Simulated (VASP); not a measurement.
# CuRhO2 (R-3m) in VASP: further runs

One crystal, CuRhO2, is run at these levels: PBE+U; tasks: single point.

All numbers are computed with VASP 6.6.1; they aren't measurements. Logs are shortened: lines on timing, memory, paths and dates and some standing lists are left out, and cuts for length are marked.

### Step 1. The structure

It takes space group R-3m (No. 166, trigonal). The conventional cell has a = 3.114 Å, b = 3.114 Å, c = 17.298 Å, α = 90.00°, β = 90.00°, γ = 120.00°. Cu (site symmetry -3m) has 2 O at 1.88 Å as nearest neighbours. Rh (site symmetry -3m) is surrounded by 6 O at 2.06 Å. O (site symmetry 3m) has 1 Cu at 1.88 Å and 3 Rh at 2.06 Å as nearest neighbours.

### Step 2. Single point, PBE+U

INCAR reads:

```
PREC = Accurate ; ENCUT = 520
EDIFF = 1E-7 ; ISMEAR = 0
SIGMA = 0.02 ; LREAL = False
LASPH = True ; NELM = 150
ALGO = Normal ; ISIF = 2
LWAVE = False ; LCHARG = False
LMAXMIX = 4 ; LDAU = True
LDAUTYPE = 2 ; LDAUL = 2 -1 -1
LDAUU = 4 0 0 ; LDAUJ = 0 0 0
LDAUPRINT = 1 ; GGA = PE
NBANDS = 27
```

KPOINTS reads:

```
Automatic mesh
0
Gamma
  12 12 12
```

POSCAR reads:

```
CuRhO2
1.0
    1.5572487818      0.8990780034      5.7659030172
   -1.5572487818      0.8990780034      5.7659030172
    0.0000000000     -1.7981560068      5.7659030172
Cu Rh O
1 1 2
Direct
    0.0000000000      0.0000000000      0.0000000000
    0.5000000000      0.5000000000      0.5000000000
    0.1086420371      0.1086420371      0.1086420371
    0.8913579629      0.8913579629      0.8913579629
```

Potentials or basis: VASP PAW PBE potentials, release 64 (Cu, Rh_pv, O).

Command:

```sh
> cat potpaw_PBE.64/Cu/POTCAR potpaw_PBE.64/Rh_pv/POTCAR potpaw_PBE.64/O/POTCAR > POTCAR
> mpirun -np 1 vasp_std > vasp.out
```

OUTCAR:

```text
PREC = Accurate
   ENCUT = 520
   EDIFF = 1E-7
   ISMEAR = 0
   LREAL = False
   LASPH = True
   NELM = 150
   ISIF = 2
   GGA = PE

 ion  position               nearest neighbor table
   1  0.000  0.000  0.000-   3 1.88   4 1.88
   2  0.500  0.500  0.500-   3 2.06   3 2.06   4 2.06   4 2.06   3 2.06   4 2.06
   3  0.109  0.109  0.109-   1 1.88   2 2.06   2 2.06   2 2.06
   4  0.891  0.891  0.891-   1 1.88   2 2.06   2 2.06   2 2.06

  LATTYP: Found a trigonal (rhomboedric) cell.
 ALAT       =     6.0397849820
 COS(alpha) =     0.8670455005

  Lattice vectors:

 A1 = (   1.5572487818,   0.8990780034,   5.7659030172)
 A2 = (  -1.5572487818,   0.8990780034,   5.7659030172)
 A3 = (   0.0000000000,  -1.7981560068,   5.7659030172)

Analysis of symmetry for initial positions (statically):
=====================================================================
 Subroutine PRICEL returns:
 Original cell was already a primitive cell.

 Routine SETGRP: Setting up the symmetry group for a
 trigonal (rhombohedral) supercell.

 Subroutine GETGRP returns: Found 12 space group operations
 (whereof 12 operations were pure point group operations)
 out of a pool of 12 trial point group operations.

The static configuration has the point symmetry D_3d.

Analysis of symmetry for dynamics (positions and initial velocities):
=====================================================================
 Subroutine PRICEL returns:
 Original cell was already a primitive cell.

 Routine SETGRP: Setting up the symmetry group for a
 trigonal (rhombohedral) supercell.

 Subroutine GETGRP returns: Found 12 space group operations
 (whereof 12 operations were pure point group operations)
 out of a pool of 12 trial point group operations.

The dynamic configuration has the point symmetry D_3d.

 Subroutine INISYM returns: Found 12 space group operations
 (whereof 12 operations are pure point group operations),
 and found     1 'primitive' translations

----------------------------------------------------------------------------------------

                                     Primitive cell

  volume of cell :      48.4366

  direct lattice vectors                    reciprocal lattice vectors
     1.557248782  0.899078003  5.765903017     0.321079076  0.185375091  0.057811124
    -1.557248782  0.899078003  5.765903017    -0.321079076  0.185375091  0.057811124
     0.000000000 -1.798156007  5.765903017     0.000000000 -0.370750182  0.057811124

  length of vectors
     6.039784982  6.039784982  6.039784982     0.375230361  0.375230361  0.375230361

  position of ions in fractional coordinates (direct lattice)
     0.000000000  0.000000000  0.000000000
     0.500000000  0.500000000  0.500000000
     0.108642037  0.108642037  0.108642037
     0.891357963  0.891357963  0.891357963

  ion indices of the primitive-cell ions
   primitive index   ion index
                 1           1
                 2           2
                 3           3
                 4           4

----------------------------------------------------------------------------------------

 KPOINTS: Automatic mesh

Automatic generation of k-mesh.
 Grid dimensions read from file:
 generate k-points for:   12   12   12

 Generating k-lattice:

  Cartesian coordinates                     Fractional coordinates (reciprocal lattice)
     0.026756590  0.015447924  0.004817594     0.083333333  0.000000000  0.000000000
[... 47 lines left out ...]
   NGX,Y,Z   is equivalent  to a cutoff of  13.21, 13.21, 13.21 a.u.
   NGXF,Y,Z  is equivalent  to a cutoff of  26.42, 26.42, 26.42 a.u.
 SYSTEM =  unknown system
   PREC   = accura    normal or accurate (medium, high low for compatibility)
   ISTART =      0    job   : 0-new  1-cont  2-samecut
   ICHARG =      2    charge: 1-file 2-atom 10-const
   ISPIN  =      1    spin polarized calculation?
   LNONCOLLINEAR =      F non collinear calculations
   LSORBIT =      F    spin-orbit coupling
   LASPH  =      T    aspherical Exc in radial PAW
   ENCUT  =  520.0 eV  38.22 Ry    6.18 a.u.  11.23 11.23 11.23*2*pi/ulx,y,z
   NELM   =    150;   NELMIN=  2; NELMDL= -5     # of ELM steps
   EDIFF  = 0.1E-06   stopping-criterion for ELM
   LREAL  =      F    real-space projection
   EDIFFG = 0.1E-05   stopping-criterion for IOM
   NSW    =      0    number of steps for IOM
   IBRION =     -1    ionic relax: 0-MD 1-quasi-New 2-CG
   NFREE  =      0    steps in history (QN), initial steepest desc. (CG)
   ISIF   =      2    stress and relaxation
   ISYM   =      2    0-nonsym 1-usesym 2-fastsym
   POTIM  = 0.5000    time-step for ionic-motion
   TEBEG  =    0.0;   TEEND  =   0.0 temperature during run
   PSTRESS=    0.0 pullay stress
   NELECT =      38.0000    total number of electrons
   NUPDOWN=      -1.0000    fix difference up-down
   EMIN   =  10.00;   EMAX   =-10.00  energy-range for DOS
   EFERMI =   0.00;   METHOD = LEGACY
   ISMEAR =     0;   SIGMA  =   0.02  broadening in eV -4-tet -1-fermi 0-gaus
   EFERMI_NEDOS =   21; number of points for ismear=-14 and -15
   IALGO  =     38    algorithm
   IMIX   =      4    mixing-type and parameters
     AMIX     =   0.40;   BMIX     =  1.00
     AMIX_MAG =   1.60;   BMIX_MAG =  1.00
  volume/ion in A,a.u.               =      12.11        81.72
  Fermi-wavevector in a.u.,A,eV,Ry     =   1.509888  2.853274 31.018039  2.279762
  Thomas-Fermi vector in A             =   2.620151
   LORBIT       =      0    0 simple, 1 ext, 2 COOP (PROOUT), +10 PAW based schemes
 LDA+U is selected, type is set to LDAUTYPE =  2
   angular momentum for each species LDAUL =     2   -1   -1
   U (eV)           for each species LDAUU =   4.0  0.0  0.0
   J (eV)           for each species LDAUJ =   0.0  0.0  0.0
   GGA     = PE    functional components
   LHFCALC =     F    Hartree Fock is set to
   AEXX    =    0.0000 exact exchange contribution
   IVDW    =     0    specifies the selected vdW correction
   LEPSILON=     F    determine dielectric tensor
   LRPA    =     F    only Hartree local field effects (RPA)
 non-spin polarized calculation
 Gauss-broadening in eV      SIGMA  =   0.02
  energy-cutoff  :      520.00
  volume of cell :       48.44
 maximum number of plane-waves:      1323
 NGX is ok and might be reduce to    48
   NGX = 23   NGY = 23   NGZ = 23

atom =   1  type =  1  l = 2

 onsite density matrix

spin component  1

  0.9507 -0.0000 -0.0000 -0.0014  0.0000
 -0.0000  0.9588 -0.0000 -0.0000 -0.0014
 -0.0000 -0.0000  0.8634 -0.0000  0.0000
 -0.0014 -0.0000 -0.0000  0.9588 -0.0000
  0.0000 -0.0014  0.0000 -0.0000  0.9507

spin component  2

  0.9507 -0.0000 -0.0000 -0.0014  0.0000
 -0.0000  0.9588 -0.0000 -0.0000 -0.0014
 -0.0000 -0.0000  0.8634 -0.0000  0.0000
 -0.0014 -0.0000 -0.0000  0.9588 -0.0000
  0.0000 -0.0014  0.0000 -0.0000  0.9507

 occupancies and eigenvectors

  o =  0.8634  v =  0.0000  0.0000 -1.0000 -0.0000  0.0000  0.0000  0.0000  0.0000  0.0000  0.0000      0.0000  0.0000  0.0000  0.0000  0.0000  0.0000  0.0000  0.0000  0.0000  0.0000
  o =  0.8634  v =  0.0000  0.0000  0.0000  0.0000  0.0000  0.0000  0.0000 -1.0000 -0.0000  0.0000      0.0000  0.0000  0.0000  0.0000  0.0000  0.0000  0.0000  0.0000  0.0000  0.0000
  o =  0.9504  v =  0.9871  0.0000  0.0000  0.1601  0.0000  0.0000  0.0000  0.0000  0.0000  0.0000      0.0000  0.0000  0.0000  0.0000  0.0000  0.0000  0.0000  0.0000  0.0000  0.0000
  o =  0.9504  v =  0.0000  0.0000  0.0000  0.0000  0.0000  0.9871  0.0000  0.0000  0.1601  0.0000      0.0000  0.0000  0.0000  0.0000  0.0000  0.0000  0.0000  0.0000  0.0000  0.0000
  o =  0.9504  v = -0.0000  0.1601  0.0000 -0.0000  0.9871  0.0000  0.0000  0.0000  0.0000  0.0000      0.0000  0.0000  0.0000  0.0000  0.0000  0.0000  0.0000  0.0000  0.0000  0.0000
  o =  0.9504  v =  0.0000  0.0000  0.0000  0.0000  0.0000 -0.0000  0.1601  0.0000 -0.0000  0.9871      0.0000  0.0000  0.0000  0.0000  0.0000  0.0000  0.0000  0.0000  0.0000  0.0000
  o =  0.9591  v = -0.1601  0.0000 -0.0000  0.9871 -0.0000  0.0000  0.0000  0.0000  0.0000  0.0000      0.0000  0.0000  0.0000  0.0000  0.0000  0.0000  0.0000  0.0000  0.0000  0.0000
  o =  0.9591  v =  0.0000  0.0000  0.0000  0.0000  0.0000 -0.1601  0.0000 -0.0000  0.9871 -0.0000      0.0000  0.0000  0.0000  0.0000  0.0000  0.0000  0.0000  0.0000  0.0000  0.0000
  o =  0.9591  v =  0.0000  0.9871 -0.0000 -0.0000 -0.1601  0.0000  0.0000  0.0000  0.0000  0.0000      0.0000  0.0000  0.0000  0.0000  0.0000  0.0000  0.0000  0.0000  0.0000  0.0000
  o =  0.9591  v =  0.0000  0.0000  0.0000  0.0000  0.0000  0.0000  0.9871 -0.0000 -0.0000 -0.1601      0.0000  0.0000  0.0000  0.0000  0.0000  0.0000  0.0000  0.0000  0.0000  0.0000

 number of electron      37.9999997 magnetization

 Free energy of the ion-electron system (eV)
  ---------------------------------------------------
  ext. energy  EPLUGINS =         0.00000000
  ---------------------------------------------------
  free energy    TOTEN  =       -22.18354023 eV

  energy without entropy =      -22.18354023  energy(sigma->0) =      -22.18354023

 E-fermi :   5.6063     XC(G=0): -11.4223

 val. band max:        5.5139401877   @ k =  -0.3333   0.4167   0.0833
 cond. band min:       6.2758715686   @ k =   0.4167   0.4167   0.0833
 fundamental gap:      0.7619313809
 Fermi energy:         5.6063157030

 k-point     1 :       0.0000    0.0000    0.0000
  band No.  band energies     occupation
      1     -40.9235      2.00000
      2     -40.9235      2.00000
      3     -40.7907      2.00000
      4     -14.3213      2.00000
      5     -12.9364      2.00000
      6      -2.2876      2.00000
[... 709 lines left out ...]
     26      16.6727      0.00000
     27      17.6695      0.00000

 [... further k-points ...]

------------------------ aborting loop because EDIFF is reached ----------------------------------------

  FORCE on cell =-STRESS in cart. coord.  units (eV):
  Direction    XX          YY          ZZ          XY          YZ          ZX
  --------------------------------------------------------------------------------------
  -------------------------------------------------------------------------------------
  Total        0.1687703      0.1687703     -1.0291023      0.0000000      0.0000000      0.0000000
  in kB        5.5825501      5.5825501    -34.0404399      0.0000000      0.0000000      0.0000000
  external PRESSURE =      -7.6251132 kB  Pullay stress =       0.0000000 kB

 VOLUME and BASIS-vectors are now :
 -----------------------------------------------------------------------------
  energy-cutoff  :      520.00
  volume of cell :       48.44
      direct lattice vectors                 reciprocal lattice vectors
     1.557248782  0.899078003  5.765903017     0.321079076  0.185375091  0.057811124
    -1.557248782  0.899078003  5.765903017    -0.321079076  0.185375091  0.057811124
     0.000000000 -1.798156007  5.765903017     0.000000000 -0.370750182  0.057811124

 POSITION                                       TOTAL-FORCE (eV/Angst)
 -----------------------------------------------------------------------------------
      0.00000      0.00000      0.00000         0.000000      0.000000     -0.000000
      0.00000      0.00000      8.64885         0.000000     -0.000000     -0.000000
      0.00000      0.00000      1.87926         0.000000      0.000000     -0.332205
      0.00000      0.00000     15.41845         0.000000      0.000000      0.332205
 -----------------------------------------------------------------------------------
    total drift:                               -0.000000      0.000000      0.000000

  FREE ENERGIE OF THE ION-ELECTRON SYSTEM (eV)
  ---------------------------------------------------
  free  energy   TOTEN  =       -22.1835402276 eV

  energy  without entropy=      -22.1835402276  energy(sigma->0) =      -22.18354023
```

Run time: 5.1 min. Hardware: 1 thread of Intel Xeon 6975P-C (Granite Rapids), shared host; peak memory 0.49 GiB.

What came out:

| Quantity | Value |
| --- | --- |
| Free energy | -22.1835 eV |
| Pressure | -0.8 GPa |
| Largest force | 0.332 eV/Å |
| Band gap on the k mesh | 0.76 eV, indirect (least direct gap 1.01 eV) |

Forces in eV/Å, atoms in the order of the input:
```
Cu   0.000  0.000  0.000
Rh   0.000  0.000  0.000
O    0.000  0.000 -0.332
O    0.000  0.000  0.332
```

Stress tensor (GPa, compression positive):
```
 0.56  0.00  0.00
 0.00  0.56  0.00
 0.00  0.00 -3.40
```

Eigenvalues of the final occupation matrices:
| site | spin | trace | eigenvalues |
| --- | --- | --- | --- |
| site 1 d | 1 | 4.68 | 0.86 0.95 0.95 0.96 0.96 |
| site 1 d | 2 | 4.68 | 0.86 0.95 0.95 0.96 0.96 |

### Step 3. Single point, PBE+U

INCAR reads:

```
ALGO = Normal
EDIFF = 1E-6
ENCUT = 520
GGA = PE
ISIF = 2
ISMEAR = 0
LASPH = True
LCHARG = False
LDAU = True
LDAUJ = 0 0 0
LDAUL = 2 -1 -1
LDAUPRINT = 1
LDAUTYPE = 2
LDAUU = 4 0 0
LMAXMIX = 4
LREAL = False
LWAVE = False
NBANDS = 27
NELM = 150
PREC = Accurate
SIGMA = 0.1
```

KPOINTS reads:

```
k-points
0
Gamma
  9 9 9
```

POSCAR reads:

```
CuRhO2
1.0
    1.5555054629      0.8980714977      5.7688517582
   -1.5555054629      0.8980714977      5.7688517582
    0.0000000000     -1.7961429955      5.7688517582
Cu Rh O
1 1 2
Direct
    0.0000000000      0.0000000000      0.0000000000
    0.5000000000      0.5000000000      0.5000000000
    0.1085663070      0.1085663070      0.1085663070
    0.8914336930      0.8914336930      0.8914336930
```

Potentials or basis: VASP PAW PBE potentials, release 64 (Cu, Rh_pv, O).

Command:

```sh
> cat potpaw_PBE.64/Cu/POTCAR potpaw_PBE.64/Rh_pv/POTCAR potpaw_PBE.64/O/POTCAR > POTCAR
> mpirun -np 1 vasp_std > vasp.out
```

Wall time 2.3 min (1 thread of Intel Xeon 6975P-C (Granite Rapids), shared host); peak memory 0.38 GiB.

The run converged. Its results:

| Quantity | Value |
| --- | --- |
| Free energy | -22.1833 eV |
| Pressure | -0.5 GPa |
| Largest force | 0.329 eV/Å |
| Band gap on the k mesh | 0.78 eV, indirect (least direct gap 1.03 eV) |

Forces on the atoms (eV/Å):
```
Cu   0.000  0.000  0.000
Rh   0.000  0.000  0.000
O    0.000  0.000 -0.329
O    0.000  0.000  0.329
```

Stress tensor (GPa, compression positive):
```
 0.83  0.00  0.00
 0.00  0.83  0.00
 0.00  0.00 -3.29
```

Levels at points of the mesh, in eV from the valence-band top:
| k point | band 16 | band 17 | band 18 | band 19 | band 20 | band 21 | band 22 | band 23 |
| --- | --- | --- | --- | --- | --- | --- | --- | --- |
| (0.00, 0.00, 0.00) | -2.51 | -1.51 | -1.51 | -0.55 | 1.95 | 2.94 | 2.94 | 6.72 |

Eigenvalues of the final occupation matrices:
```tsv
site	spin	trace	eigenvalues
site 1 d	1	4.68	0.86 0.95 0.95 0.96 0.96
site 1 d	2	4.68	0.86 0.95 0.95 0.96 0.96
```

Caveat: an odd mesh through Γ misses points on the zone boundary, where band edges often lie.
